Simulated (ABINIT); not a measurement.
TlBi2:

```
CELL_PARAMETERS angstrom
5.70866 0.00000 0.00000
-2.85433 4.94385 0.00000
0.00000 0.00000 3.39376
ATOMIC_POSITIONS crystal
Bi 0.33333 0.66667 0.50000
Bi 0.66667 0.33333 0.50000
Tl 0.00000 0.00000 0.00000
```

The cell is a database's computed one.

Program: ABINIT 10.8.3 (patched build). Alike in all runs: no spin polarisation; cell as given; cutoff (eV) 463; smearing fermi-dirac 0.05 eV. Hardware: 1 thread of Arm Neoverse V1 (shared host).

**Question.** Order these runs on this cell by their wall time, lowest first.
A. task band structure; level LDA-PZ; potentials or basis JTH PAW LDA v2.0; k mesh 6 × 6 × 8; mesh quality not flagged
B. task single point; level PBE; potentials or basis JTH PAW PBE v2.0; k mesh 8 × 8 × 10; mesh quality not flagged
C. task single point; level LDA; potentials or basis JTH PAW LDA v2.0; k mesh 4 × 4 × 5; mesh quality coarse

**Answer.** C (30 s), B (140 s), A (340 s).

Caveats: some runs use coarse meshes.
